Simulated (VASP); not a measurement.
# SnS2 in VASP: single point with PBE+D3(BJ)

Aim: the single point of SnS2 with PBE+D3(BJ).

All numbers are computed with VASP 6.6.1; they aren't measurements. Logs are shortened: lines on timing, memory, paths and dates and some standing lists are left out, and cuts for length are marked.

### 1 The structure

The cell holds a slab with vacuum, 6 atoms: a = 3.665 Å, b = 3.665 Å, c = 23.437 Å, α = 90.00°, β = 90.00°, γ = 120.00°.

### 2 Single point, PBE+D3(BJ)

The input, INCAR:

```
ALGO = Fast
DIPOL = 0.5 0.5 0.394
EDIFF = 1E-6
ENCUT = 520
GGA = PE
IDIPOL = 3
ISIF = 2
ISMEAR = 0
IVDW = 12
LASPH = True
LCHARG = False
LDIPOL = True
LREAL = False
LWAVE = False
NBANDS = 35
NELM = 100
PREC = Accurate
SIGMA = 0.05
```

The input, KPOINTS:

```
k-points
0
Gamma
  9 9 1
```

The input, POSCAR:

```
SnS2
1.0
    3.6646491293      0.0000000000      0.0000000000
   -1.8323245647      3.1736792419      0.0000000000
    0.0000000000      0.0000000000     23.4365428846
S Sn
4 2
Direct
    0.0000000000      0.0000000000      0.1920078410
    0.6666666667      0.3333333333      0.3186592613
    1.0000000000      1.0000000000      0.4697054295
    0.3333333333      0.6666666667      0.5963568498
    0.3333333333      0.6666666667      0.2553340241
    0.6666666667      0.3333333333      0.5330316126
```

Potentials or basis: VASP PAW PBE potentials, release 64 (S, Sn_d).

Started as:

```bash
> cat potpaw_PBE.64/S/POTCAR potpaw_PBE.64/Sn_d/POTCAR > POTCAR
> mpirun -np 1 vasp_std > vasp.out
```

OUTCAR:

```text
EDIFF = 1E-6
   ENCUT = 520
   GGA = PE
   ISIF = 2
   ISMEAR = 0
   IVDW = 12
   LASPH = True
   LREAL = False
   NELM = 100
   PREC = Accurate
 IVDW          = 12

 ion  position               nearest neighbor table
   1  0.000  0.000  0.192-   5 2.58   5 2.58   5 2.58
   2  0.667  0.333  0.319-   5 2.58   5 2.58   5 2.58
   3  0.000  0.000  0.470-   6 2.58   6 2.58   6 2.58
   4  0.333  0.667  0.596-   6 2.58   6 2.58   6 2.58
   5  0.333  0.667  0.255-   2 2.58   2 2.58   2 2.58   1 2.58   1 2.58   1 2.58
   6  0.667  0.333  0.533-   4 2.58   4 2.58   4 2.58   3 2.58   3 2.58   3 2.58

  LATTYP: Found a hexagonal cell.
 ALAT       =     3.6646491293
 C/A-ratio  =     6.3953033586

  Lattice vectors:

 A1 = (   3.6646491293,   0.0000000000,   0.0000000000)
 A2 = (  -1.8323245647,   3.1736792419,   0.0000000000)
 A3 = (   0.0000000000,   0.0000000000,  23.4365428846)

Analysis of symmetry for initial positions (statically):
=====================================================================
 Subroutine PRICEL returns:
 Original cell was already a primitive cell.

 Routine SETGRP: Setting up the symmetry group for a
 hexagonal supercell.

 Subroutine GETGRP returns: Found  6 space group operations
 (whereof  6 operations were pure point group operations)
 out of a pool of 24 trial point group operations.

The static configuration has the point symmetry C_3v.

Analysis of symmetry for dynamics (positions and initial velocities):
=====================================================================
 Subroutine PRICEL returns:
 Original cell was already a primitive cell.

 Routine SETGRP: Setting up the symmetry group for a
 hexagonal supercell.

 Subroutine GETGRP returns: Found  6 space group operations
 (whereof  6 operations were pure point group operations)
 out of a pool of 24 trial point group operations.

The dynamic configuration has the point symmetry C_3v.

 Subroutine INISYM returns: Found  6 space group operations
 (whereof  6 operations are pure point group operations),
 and found     1 'primitive' translations

----------------------------------------------------------------------------------------

                                     Primitive cell

  volume of cell :     272.5769

  direct lattice vectors                    reciprocal lattice vectors
     3.664649129  0.000000000  0.000000000     0.272877420  0.157545852  0.000000000
    -1.832324565  3.173679242  0.000000000     0.000000000  0.315091704  0.000000000
     0.000000000  0.000000000 23.436542885     0.000000000  0.000000000  0.042668409

  length of vectors
     3.664649129  3.664649129 23.436542885     0.315091704  0.315091704  0.042668409

  position of ions in fractional coordinates (direct lattice)
     0.000000000  0.000000000  0.192007841
     0.666666667  0.333333333  0.318659261
     0.000000000  0.000000000  0.469705430
     0.333333333  0.666666667  0.596356850
     0.333333333  0.666666667  0.255334024
     0.666666667  0.333333333  0.533031613

  ion indices of the primitive-cell ions
   primitive index   ion index
                 1           1
                 2           2
                 3           3
                 4           4
                 5           5
                 6           6

----------------------------------------------------------------------------------------

 KPOINTS: k-points

Automatic generation of k-mesh.
 Grid dimensions read from file:
 generate k-points for:    9    9    1

 Generating k-lattice:

  Cartesian coordinates                     Fractional coordinates (reciprocal lattice)
     0.030319713  0.017505095  0.000000000     0.111111111 -0.000000000  0.000000000
     0.000000000  0.035010189  0.000000000     0.000000000  0.111111111  0.000000000
     0.000000000  0.000000000  0.042668409     0.000000000  0.000000000  1.000000000

  Length of vectors
     0.035010189  0.035010189  0.042668409

  Shift w.r.t. Gamma in fractional coordinates (k-lattice)
     0.000000000  0.000000000  0.000000000

 Subroutine IBZKPT returns following result:
 ===========================================

 Found     12 irreducible k-points:

 Following reciprocal coordinates:
            Coordinates               Weight
  0.000000  0.000000  0.000000      1.000000
  0.111111  0.000000  0.000000      6.000000
  0.222222  0.000000  0.000000      6.000000
  0.333333  0.000000  0.000000      6.000000
  0.444444  0.000000  0.000000      6.000000
  0.111111  0.111111  0.000000      6.000000
  0.222222  0.111111  0.000000     12.000000
  0.333333  0.111111  0.000000     12.000000
  0.444444  0.111111  0.000000      6.000000
  0.222222  0.222222  0.000000      6.000000
  0.333333  0.222222  0.000000     12.000000
  0.333333  0.333333  0.000000      2.000000
   k-points           NKPTS =     12   k-points in BZ     NKDIM =     12   number of bands    NBANDS=     35
   number of dos      NEDOS =    301   number of ions     NIONS =      6
   total plane-waves  NPLWV = 141120
   dimension x,y,z NGX =    28 NGY =   28 NGZ =  180
   dimension x,y,z NGXF=    56 NGYF=   56 NGZF=  360
   ions per type =               4   2
   NGX,Y,Z   is equivalent  to a cutoff of  12.70, 12.70, 12.77 a.u.
   NGXF,Y,Z  is equivalent  to a cutoff of  25.40, 25.40, 25.54 a.u.
 SYSTEM =  unknown system
   PREC   = accura    normal or accurate (medium, high low for compatibility)
   ISTART =      0    job   : 0-new  1-cont  2-samecut
   ICHARG =      2    charge: 1-file 2-atom 10-const
   ISPIN  =      1    spin polarized calculation?
   LNONCOLLINEAR =      F non collinear calculations
   LSORBIT =      F    spin-orbit coupling
   LASPH  =      T    aspherical Exc in radial PAW
   ENCUT  =  520.0 eV  38.22 Ry    6.18 a.u.   6.81  6.81 43.58*2*pi/ulx,y,z
   NELM   =    100;   NELMIN=  2; NELMDL= -5     # of ELM steps
   EDIFF  = 0.1E-05   stopping-criterion for ELM
   LREAL  =      F    real-space projection
   EDIFFG = 0.1E-04   stopping-criterion for IOM
   NSW    =      0    number of steps for IOM
   IBRION =     -1    ionic relax: 0-MD 1-quasi-New 2-CG
   NFREE  =      0    steps in history (QN), initial steepest desc. (CG)
   ISIF   =      2    stress and relaxation
   ISYM   =      2    0-nonsym 1-usesym 2-fastsym
   POTIM  = 0.5000    time-step for ionic-motion
   TEBEG  =    0.0;   TEEND  =   0.0 temperature during run
   PSTRESS=    0.0 pullay stress
   NELECT =      52.0000    total number of electrons
   NUPDOWN=      -1.0000    fix difference up-down
   EMIN   =  10.00;   EMAX   =-10.00  energy-range for DOS
   EFERMI =   0.00;   METHOD = LEGACY
   ISMEAR =     0;   SIGMA  =   0.05  broadening in eV -4-tet -1-fermi 0-gaus
   EFERMI_NEDOS =   21; number of points for ismear=-14 and -15
   IALGO  =     68    algorithm
   IMIX   =      4    mixing-type and parameters
     AMIX     =   0.40;   BMIX     =  1.00
     AMIX_MAG =   1.60;   BMIX_MAG =  1.00
  volume/ion in A,a.u.               =      45.43       306.57
  Fermi-wavevector in a.u.,A,eV,Ry     =   0.942424  1.780923 12.084188  0.888163
  Thomas-Fermi vector in A             =   2.070032
   LORBIT       =      0    0 simple, 1 ext, 2 COOP (PROOUT), +10 PAW based schemes
   GGA     = PE    functional components
   LHFCALC =     F    Hartree Fock is set to
   AEXX    =    0.0000 exact exchange contribution
   IVDW    =    12    specifies the selected vdW correction
   LEPSILON=     F    determine dielectric tensor
   LRPA    =     F    only Hartree local field effects (RPA)
 non-spin polarized calculation
 RMM-DIIS sequential band-by-band and
 Gauss-broadening in eV      SIGMA  =   0.05
  energy-cutoff  :      520.00
  volume of cell :      272.58
 maximum number of plane-waves:      7380
 NGX is ok and might be reduce to    28
   NGX = 13   NGY = 13   NGZ = 87

 dipolmoment           0.000000      0.000000      0.000014 electrons x Angstroem

 number of electron      51.9999989 magnetization

 dipolmoment           0.000000      0.000000     -0.000059 electrons x Angstroem

 Free energy of the ion-electron system (eV)
  ---------------------------------------------------
  ext. energy  EPLUGINS =         0.00000000
  ---------------------------------------------------
  free energy    TOTEN  =       -26.41746445 eV

  energy without entropy =      -26.41746445  energy(sigma->0) =      -26.41746445

 E-fermi :  -0.8370     XC(G=0):  -5.3175

 val. band max:       -1.1242524250   @ k =   0.1111   0.0000   0.0000
 cond. band min:       0.4519417114   @ k =   0.4444   0.0000   0.0000
 fundamental gap:      1.5761941364
 Fermi energy:        -0.8369598557

 k-point     1 :       0.0000    0.0000    0.0000
  band No.  band energies     occupation
      1     -21.9036      2.00000
      2     -21.9036      2.00000
      3     -21.9020      2.00000
      4     -21.9020      2.00000
      5     -21.8621      2.00000
      6     -21.8605      2.00000
[... 27 lines left out ...]
     34       4.3528      0.00000
     35       5.3311      0.00000

 k-point     2 :       0.1111    0.0000    0.0000
  band No.  band energies     occupation
      1     -21.9106      2.00000
      2     -21.9090      2.00000
      3     -21.8965      2.00000
      4     -21.8949      2.00000
      5     -21.8568      2.00000
      6     -21.8552      2.00000
[... 27 lines left out ...]
     34       4.6449      0.00000
     35       5.4165      0.00000

 k-point     3 :       0.2222    0.0000    0.0000
  band No.  band energies     occupation
      1     -21.9311      2.00000
      2     -21.9295      2.00000
      3     -21.8815      2.00000
      4     -21.8799      2.00000
      5     -21.8560      2.00000
      6     -21.8544      2.00000
[... 27 lines left out ...]
     34       5.2142      0.00000
     35       5.8200      0.00000

 k-point     4 :       0.3333    0.0000    0.0000
  band No.  band energies     occupation
      1     -21.9567      2.00000
      2     -21.9551      2.00000
      3     -21.8726      2.00000
      4     -21.8710      2.00000
      5     -21.8668      2.00000
      6     -21.8652      2.00000
[... 27 lines left out ...]
     34       5.5490      0.00000
     35       5.9041      0.00000

 k-point     5 :       0.4444    0.0000    0.0000
  band No.  band energies     occupation
      1     -21.9741      2.00000
      2     -21.9725      2.00000
      3     -21.8735      2.00000
      4     -21.8719      2.00000
      5     -21.8710      2.00000
      6     -21.8693      2.00000
[... 27 lines left out ...]
     34       5.4357      0.00000
     35       5.6234      0.00000

 k-point     6 :       0.1111    0.1111    0.0000
  band No.  band energies     occupation
      1     -21.9217      2.00000
      2     -21.9201      2.00000
      3     -21.8889      2.00000
      4     -21.8873      2.00000
      5     -21.8492      2.00000
      6     -21.8480      2.00000
[... 27 lines left out ...]
     34       5.1497      0.00000
     35       5.7790      0.00000

 k-point     7 :       0.2222    0.1111    0.0000
  band No.  band energies     occupation
      1     -21.9412      2.00000
      2     -21.9396      2.00000
      3     -21.8815      2.00000
      4     -21.8799      2.00000
      5     -21.8585      2.00000
      6     -21.8569      2.00000
[... 27 lines left out ...]
     34       5.4815      0.00000
     35       6.1424      0.00000

 k-point     8 :       0.3333    0.1111    0.0000
  band No.  band energies     occupation
      1     -21.9603      2.00000
      2     -21.9587      2.00000
      3     -21.8788      2.00000
      4     -21.8772      2.00000
      5     -21.8662      2.00000
      6     -21.8646      2.00000
[... 27 lines left out ...]
     34       5.5237      0.00000
     35       5.8157      0.00000

 k-point     9 :       0.4444    0.1111    0.0000
  band No.  band energies     occupation
      1     -21.9681      2.00000
      2     -21.9665      2.00000
      3     -21.8787      2.00000
      4     -21.8770      2.00000
      5     -21.8693      2.00000
      6     -21.8677      2.00000
[... 27 lines left out ...]
     34       5.5376      0.00000
     35       5.6046      0.00000

 k-point    10 :       0.2222    0.2222    0.0000
  band No.  band energies     occupation
      1     -21.9459      2.00000
      2     -21.9443      2.00000
      3     -21.8897      2.00000
      4     -21.8881      2.00000
      5     -21.8562      2.00000
      6     -21.8546      2.00000
[... 27 lines left out ...]
     34       5.6940      0.00000
     35       6.6472      0.00000

 k-point    11 :       0.3333    0.2222    0.0000
  band No.  band energies     occupation
      1     -21.9472      2.00000
      2     -21.9456      2.00000
      3     -21.8977      2.00000
      4     -21.8961      2.00000
      5     -21.8551      2.00000
      6     -21.8535      2.00000
[... 27 lines left out ...]
     34       6.0118      0.00000
     35       6.6018      0.00000

 k-point    12 :       0.3333    0.3333    0.0000
  band No.  band energies     occupation
      1     -21.9233      2.00000
      2     -21.9233      2.00000
      3     -21.9217      2.00000
      4     -21.9217      2.00000
      5     -21.8379      2.00000
      6     -21.8379      2.00000
[... 27 lines left out ...]
     34       6.4390      0.00000
     35       7.5239      0.00000

------------------------ aborting loop because EDIFF is reached ----------------------------------------

 vacuum level on the upper side and lower side of the slab       (xc-potential included)        -0.128        -0.128

 Edisp (eV)   -1.56705

 E8    (eV) :    -0.6628

  FORCE on cell =-STRESS in cart. coord.  units (eV):
  Direction    XX          YY          ZZ          XY          YZ          ZX
  --------------------------------------------------------------------------------------
  -------------------------------------------------------------------------------------
  Total      -0.24050    -0.24050    -0.59638     0.00000     0.00000     0.00000
  in kB      -1.41361    -1.41361    -3.50548     0.00000     0.00000     0.00000
  external pressure =       -2.11 kB  Pullay stress =        0.00 kB

 VOLUME and BASIS-vectors are now :
 -----------------------------------------------------------------------------
  energy-cutoff  :      520.00
  volume of cell :      272.58
      direct lattice vectors                 reciprocal lattice vectors
     3.664649129  0.000000000  0.000000000     0.272877420  0.157545852  0.000000000
    -1.832324565  3.173679242  0.000000000     0.000000000  0.315091704  0.000000000
     0.000000000  0.000000000 23.436542885     0.000000000  0.000000000  0.042668409

 POSITION                                       TOTAL-FORCE (eV/Angst)
 -----------------------------------------------------------------------------------
      0.00000      0.00000      4.50000        -0.000000      0.000000      0.013163
      1.83232      1.05789      7.46827        -0.000000     -0.000000      0.051475
      0.00000      0.00000     11.00827        -0.000000      0.000000     -0.048680
     -0.00000      2.11579     13.97654         0.000000     -0.000000     -0.015956
     -0.00000      2.11579      5.98415        -0.000000      0.000000      0.032887
      1.83232      1.05789     12.49242        -0.000000      0.000000     -0.032889
 -----------------------------------------------------------------------------------
    total drift:                               -0.000000     -0.000000     -0.000755

  FREE ENERGIE OF THE ION-ELECTRON SYSTEM (eV)
  ---------------------------------------------------
  free  energy   TOTEN  =       -27.9845115296 eV

  energy  without entropy=      -27.9845115296  energy(sigma->0) =      -27.98451153

 vacuum level on the upper side and lower side of the slab         5.507         5.507
```

It took 2.3 min on 1 thread of Intel Xeon 6975P-C (Granite Rapids), shared host; peak memory 0.4 GiB.

What came out:

| Property | Result |
| --- | --- |
| Free energy | -27.9845 eV |
| Largest force | 0.051 eV/Å |
| Band gap on the k mesh | 1.58 eV, indirect (least direct gap 1.81 eV) |
| Dispersion energy per atom | -0.261 eV |

Forces in eV/Å, atoms in the order of the input:
```
S    0.000  0.000  0.013
S    0.000  0.000  0.051
S    0.000  0.000 -0.049
S    0.000  0.000 -0.016
Sn   0.000  0.000  0.033
Sn   0.000  0.000 -0.033
```

Levels at points of the mesh, in eV from the valence-band top:
```
           k point  band 24  band 25  band 26  band 27  band 28  band 29
(0.00, 0.00, 0.00)    -0.11    -0.09    -0.09     2.28     2.69     3.85
```

Caveat: spin-orbit coupling is left out, which moves the levels of the heavy elements.
